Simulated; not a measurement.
Crystal: YN.

```
Y N
1.0
     0.00000    2.64799    2.64799
     2.64799    0.00000    2.64799
     2.64799    2.64799    0.00000
Y N
1 1
Direct
  0.00000 0.00000 0.00000
  0.25000 0.25000 0.25000
```

The cell comes from a database or a generator and needn't be the stable form of this composition.

Base run:

```yaml
Program: an electronic-structure code
Functional: RPBE
Potentials_or_basis: built-in PAW
Cutoff: "420 eV (not typed: the program's choice for these potentials)"
k_mesh: 9 × 9 × 9
Occupations: fermi-dirac, width 0.05 eV
Spin: no spin polarisation
```

Its results: band gap on the k mesh 2.20 eV, indirect (least direct gap 2.41 eV); pressure 1.3 GPa.

**Question.** After a change of settings the same cell gave: band gap on the k mesh 2.17 eV, indirect (least direct gap 2.39 eV); pressure 0.6 GPa. Which change was it?
A. functional from RPBE to PBEsol
B. functional from RPBE to LDA
C. functional from RPBE to revPBE

**Answer.** C.

Caveats: the k mesh misses the band edges, so the gap on the mesh is wider than the one along the path; the PAW data sets come from PBE, with cores solved anew for the run's functional, which leaves a small shift of forces and pressure.

Runs at the PBE level aren't shown here.

Wall-clock times with 2 atoms in the input: revPBE band structure, 2.8 s; RPBE band structure, 2.8 s; PBEsol band structure, 2.9 s; LDA band structure, 3.6 s. They ran on 2 threads of Arm Neoverse V1. The times give a sense of scale, and aren't a controlled comparison. The hosts were shared with other jobs. The program was a development build.
